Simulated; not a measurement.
## Band table of TiRu

```xyz
2
Lattice="3.0670 0.0000 0.0000 0.0000 3.0670 0.0000 0.0000 0.0000 3.0670" Properties=species:S:1:pos:R:3 pbc="T T T"
Ti    1.5335    1.5335    1.5335
Ru    0.0000    0.0000    0.0000
```

Atom numbers follow the list: Ti1, Ru2.

The cell comes from COD entry 1527977, which wasn't checked; take it as a given geometry.

Level of theory: DFT, PBEsol, all-electron LAPW, scalar-relativistic.

Settings: a Γ-centred 12×12×12 k mesh, Fermi–Dirac smearing of 0.05 eV, basis error target 0.5 meV/atom, no spin polarisation.

Path points, in fractions of the reciprocal vectors: Γ (0.000, 0.000, 0.000), X (0.000, 0.500, 0.000), M (0.500, 0.500, 0.000), R (0.500, 0.500, 0.500). Levels in eV from the Fermi level; bands 17 to 25, counted from the lowest band of the run. The gap is zero.

```
# k(1/Å) point b17 b18 b19 b20 b21 b22 b23 b24 b25
0.000 Γ -7.26 -4.98 -4.98 -1.50 -1.50 -1.50 1.50 1.50 3.25
0.073 - -7.23 -4.97 -4.96 -1.51 -1.51 -1.50 1.48 1.51 3.20
0.146 - -7.15 -4.93 -4.90 -1.52 -1.52 -1.47 1.40 1.54 3.05
0.219 - -7.02 -4.87 -4.81 -1.54 -1.54 -1.43 1.28 1.58 2.84
0.293 - -6.84 -4.78 -4.68 -1.57 -1.57 -1.37 1.12 1.63 2.58
0.366 - -6.62 -4.67 -4.52 -1.60 -1.60 -1.29 0.93 1.70 2.29
0.439 - -6.36 -4.54 -4.34 -1.63 -1.63 -1.21 0.70 1.77 2.01
0.512 - -6.06 -4.39 -4.15 -1.66 -1.66 -1.11 0.45 1.72 1.72
0.585 - -5.75 -4.23 -3.94 -1.68 -1.68 -1.01 0.19 1.46 1.46
0.658 - -5.42 -4.05 -3.75 -1.71 -1.71 -0.90 -0.08 1.22 1.22
0.732 - -5.11 -3.88 -3.57 -1.72 -1.72 -0.79 -0.34 1.02 1.02
0.805 - -4.82 -3.71 -3.41 -1.74 -1.74 -0.70 -0.57 0.86 0.86
0.878 - -4.58 -3.56 -3.29 -1.75 -1.75 -0.77 -0.62 0.74 0.74
0.951 - -4.43 -3.46 -3.21 -1.75 -1.75 -0.90 -0.57 0.66 0.66
1.024 X -4.38 -3.43 -3.19 -1.75 -1.75 -0.95 -0.55 0.64 0.64
1.097 - -4.36 -3.42 -3.22 -1.78 -1.78 -0.86 -0.65 0.64 0.75
1.171 - -4.33 -3.40 -3.31 -1.85 -1.80 -0.89 -0.64 0.64 1.00
1.244 - -4.30 -3.46 -3.33 -1.95 -1.76 -1.18 -0.37 0.64 1.31
1.317 - -4.29 -3.65 -3.21 -2.08 -1.64 -1.47 -0.07 0.65 1.64
1.390 - -4.32 -3.86 -3.00 -2.23 -1.75 -1.45 0.24 0.67 1.97
1.463 - -4.37 -4.07 -2.73 -2.38 -2.02 -1.19 0.54 0.68 2.24
1.536 - -4.44 -4.28 -2.53 -2.38 -2.26 -0.89 0.71 0.82 2.30
1.610 - -4.52 -4.46 -2.67 -2.47 -1.99 -0.55 0.73 1.08 2.31
1.683 - -4.63 -4.60 -2.79 -2.66 -1.55 -0.19 0.76 1.31 2.27
1.756 - -4.77 -4.67 -2.90 -2.82 -1.09 0.19 0.79 1.50 2.17
1.829 - -4.88 -4.73 -2.99 -2.94 -0.61 0.56 0.81 1.66 1.99
1.902 - -4.96 -4.78 -3.05 -3.03 -0.14 0.84 0.90 1.74 1.77
1.975 - -5.01 -4.80 -3.09 -3.08 0.27 0.87 1.15 1.45 1.84
2.049 M -5.03 -4.81 -3.10 -3.10 0.46 0.92 1.26 1.26 1.86
2.152 - -5.00 -4.79 -3.08 -3.05 0.13 0.74 1.25 1.46 1.82
2.256 - -4.92 -4.73 -3.03 -2.92 -0.45 0.30 1.19 1.66 1.71
2.359 - -4.83 -4.61 -2.95 -2.71 -1.08 -0.28 1.06 1.56 1.73
2.463 - -4.79 -4.42 -2.83 -2.43 -1.68 -0.88 0.89 1.42 1.72
2.566 - -4.83 -4.24 -2.69 -2.26 -2.09 -1.43 0.76 1.29 1.69
2.669 - -4.98 -4.11 -2.80 -2.53 -1.80 -1.71 0.73 1.19 1.65
2.773 - -5.27 -4.11 -3.29 -2.36 -1.95 -1.36 0.83 1.12 1.46
2.876 - -5.65 -4.21 -3.72 -2.18 -1.92 -1.10 1.01 1.17 1.34
2.980 - -6.06 -4.38 -4.10 -2.01 -1.81 -1.03 1.08 1.47 1.52
3.083 - -6.46 -4.57 -4.41 -1.84 -1.69 -1.11 1.16 1.53 1.84
3.187 - -6.79 -4.74 -4.66 -1.70 -1.60 -1.25 1.27 1.51 2.31
3.290 - -7.05 -4.87 -4.84 -1.60 -1.54 -1.38 1.38 1.51 2.77
3.394 - -7.21 -4.95 -4.94 -1.53 -1.51 -1.47 1.47 1.50 3.12
3.497 Γ -7.26 -4.98 -4.98 -1.50 -1.50 -1.50 1.50 1.50 3.25
3.624 - -7.18 -4.93 -4.93 -1.53 -1.53 -1.45 1.48 1.48 3.00
3.751 - -6.94 -4.79 -4.79 -1.62 -1.62 -1.30 1.42 1.42 2.39
3.877 - -6.57 -4.56 -4.56 -1.77 -1.77 -1.13 1.37 1.37 1.68
4.004 - -6.08 -4.26 -4.26 -1.97 -1.97 -1.13 1.23 1.35 1.35
4.131 - -5.51 -3.90 -3.90 -2.21 -2.21 -1.50 1.34 1.37 1.37
4.258 - -4.89 -3.51 -3.51 -2.47 -2.47 -2.08 1.44 1.44 1.91
4.384 - -4.28 -3.14 -3.14 -2.69 -2.69 -2.60 1.48 1.48 2.09
4.511 - -3.84 -3.03 -3.03 -2.84 -2.63 -2.63 1.42 1.42 2.12
4.638 - -3.76 -3.17 -3.17 -2.60 -2.33 -2.33 1.27 1.27 2.27
4.765 - -3.80 -3.30 -3.30 -2.17 -2.04 -2.04 1.08 1.08 2.47
4.891 - -3.76 -3.38 -3.38 -1.81 -1.80 -1.80 0.88 0.88 2.65
5.018 - -3.65 -3.44 -3.44 -1.62 -1.62 -1.58 0.71 0.71 2.79
5.145 - -3.52 -3.46 -3.46 -1.50 -1.50 -1.48 0.59 0.59 2.87
5.271 R -3.47 -3.47 -3.47 -1.46 -1.46 -1.46 0.55 0.55 2.90
5.375 - -3.51 -3.46 -3.46 -1.52 -1.51 -1.42 0.56 0.59 2.88
5.478 - -3.61 -3.45 -3.44 -1.68 -1.64 -1.31 0.60 0.70 2.79
5.582 - -3.73 -3.43 -3.41 -1.90 -1.85 -1.17 0.66 0.84 2.65
5.685 - -3.86 -3.39 -3.36 -2.15 -2.09 -1.04 0.74 0.96 2.45
5.789 - -3.96 -3.33 -3.31 -2.39 -2.34 -0.95 0.83 1.05 2.20
5.892 - -4.01 -3.29 -3.25 -2.61 -2.53 -0.91 0.93 1.08 1.90
5.996 - -4.02 -3.38 -3.15 -2.82 -2.56 -0.94 1.03 1.08 1.56
6.099 - -3.97 -3.57 -3.01 -2.99 -2.43 -1.01 1.03 1.13 1.18
6.203 - -3.87 -3.79 -3.13 -2.84 -2.19 -1.13 0.78 0.95 1.21
6.306 - -3.99 -3.73 -3.24 -2.64 -1.88 -1.28 0.36 0.86 1.26
6.410 - -4.15 -3.56 -3.33 -2.40 -1.51 -1.43 -0.05 0.78 1.25
6.513 - -4.27 -3.38 -3.38 -2.14 -1.58 -1.12 -0.45 0.70 1.11
6.617 - -4.35 -3.41 -3.24 -1.89 -1.70 -0.78 -0.74 0.65 0.82
6.720 X -4.38 -3.43 -3.19 -1.75 -1.75 -0.95 -0.55 0.64 0.64
8.169 R -3.47 -3.47 -3.47 -1.46 -1.46 -1.46 0.55 0.55 2.90
8.242 - -3.49 -3.47 -3.47 -1.54 -1.44 -1.44 0.55 0.58 2.89
8.315 - -3.55 -3.46 -3.46 -1.74 -1.37 -1.37 0.54 0.65 2.83
8.388 - -3.65 -3.44 -3.44 -2.04 -1.27 -1.27 0.54 0.74 2.75
8.461 - -3.78 -3.41 -3.41 -2.39 -1.12 -1.12 0.53 0.82 2.65
8.534 - -3.94 -3.38 -3.38 -2.76 -0.94 -0.94 0.52 0.88 2.54
8.608 - -4.11 -3.35 -3.35 -3.13 -0.72 -0.72 0.52 0.92 2.42
8.681 - -4.28 -3.48 -3.31 -3.31 -0.48 -0.48 0.51 0.94 2.30
8.754 - -4.45 -3.81 -3.27 -3.27 -0.20 -0.20 0.50 0.95 2.19
8.827 - -4.61 -4.10 -3.22 -3.22 0.09 0.09 0.49 0.95 2.10
8.900 - -4.75 -4.35 -3.18 -3.18 0.39 0.39 0.48 0.94 2.01
8.973 - -4.87 -4.55 -3.15 -3.15 0.47 0.69 0.69 0.93 1.95
9.047 - -4.96 -4.70 -3.12 -3.12 0.47 0.92 0.97 0.97 1.90
9.120 - -5.01 -4.78 -3.10 -3.10 0.47 0.92 1.18 1.18 1.87
9.193 M -5.03 -4.81 -3.10 -3.10 0.46 0.92 1.26 1.26 1.86
```

Time and hardware: the run behind this (2 atoms in its input) needed 32 s on one thread of Arm Neoverse V2, with a peak memory of 0.46 GiB. Command: `dft run input.yaml --threads 1 --pin off --max-ram 3072MiB --backend cpu --events-out ev --progress --plain --runs-dir out`. The host was shared, and the program was a development build.
